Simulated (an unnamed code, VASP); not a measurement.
ZnO: VASP beside the unnamed code

Contents of INCAR:

```
PREC = Accurate ; ENCUT = 520
EDIFF = 1E-7 ; ISMEAR = 0
SIGMA = 0.05 ; LREAL = False
LASPH = True ; NELM = 100
ALGO = Normal ; ISIF = 2
LWAVE = False ; LCHARG = False
GGA = PE ; NBANDS = 26
```

Contents of KPOINTS:

```
Automatic mesh
0
Gamma
  9 9 6
```

The input POSCAR:

```
ZnO
1.0
    3.2790867922      0.0000000000      0.0000000000
   -1.6395433961      2.8397724632      0.0000000000
    0.0000000000      0.0000000000      5.2928719384
Zn O
2 2
Direct
    0.2552628167      0.6666666667      0.0024999806
    0.7447371833      0.3333333333      0.5004617812
    0.3959991064      0.6666666667      0.3619147179
    0.6040008936      0.3333333333      0.8993235203
```

Input for the unnamed code:

```yaml
crystal:
  lattice:
    - [3.2790867922, 0.0, 0.0]
    - [-1.6395433961, 2.8397724632, 0.0]
    - [0.0, 0.0, 5.2928719384]
  atoms:
    - { symbol: Zn, position: [0.2552628167, 0.6666666667, 0.0024999806] }
    - { symbol: Zn, position: [0.7447371833, 0.3333333333, 0.5004617812] }
    - { symbol: O, position: [0.3959991064, 0.6666666667, 0.3619147179] }
    - { symbol: O, position: [0.6040008936, 0.3333333333, 0.8993235203] }
basis:
  ecutwfc: 520.0
kpoints:
  mp_grid: { grid: [9, 9, 6] }
hamiltonian:
  xc: pbe
scf:
  occupations: { method: gaussian, width: 0.05 }
output:
  forces: true
  stress: true
  eigenvalues: true
  write_density: true
  write_potential: true
  elf: true
  volumetric_format: npy
```

Change from the starting cell: mode 4 frozen in at -0.256 Å and mode 12 at -0.099 Å (largest displacements).

Alike in both runs: task single point; functional PBE; k mesh 9 × 9 × 6; occupations gaussian, width 0.05 eV; no spin polarisation.

```csv
,VASP,unnamed code
version,VASP 6.6.1,unnamed code
potentials or method,"VASP PAW PBE potentials, release 64 (Zn, O)","scalar-relativistic, plane waves, PAW"
plane-wave cutoff (eV),520,520
valence electrons in the cell,36,36
```

```tsv
	VASP	unnamed code	unnamed code less VASP
gap on the k mesh at the Fermi level (eV)	0.60	0.61	+0.015
least direct gap on the mesh (eV)	0.60	0.61	+0.015
pressure (GPa)	0.4	-0.5	-0.92
largest component of the traceless stress (GPa)	1.29	1.22	-0.064
rms of the force components (eV/Å)	0.596	0.584	-0.0112
```

Atom by atom the forces differ by 0.018 eV/Å (rms over components). With one functional, cell and mesh, what is left measures potentials, basis and numerics.

Caveats: forces of over 1 eV/Å show positions far from the minimum, so gaps and moduli don't describe the material at rest.

Run times:

|  | VASP | unnamed code |
| --- | --- | --- |
| wall time | not given | 20 s |
| run on | 1 core | 1 thread |
| processor | Intel Xeon Platinum 8488C (Sapphire Rapids) | Intel Xeon 6975P-C (Granite Rapids) |
| launch command | `mpirun -np 1 vasp_std > vasp.out` | `dft run input.yaml --threads 1 --pin off --max-ram 2048MiB --backend cpu --events-out ev --progress --plain --runs-dir out` |

Each run was timed once on a shared host, so it is rough. A time includes anything else that the run computed. The unnamed code was a development build. These times show the scale of the cost.
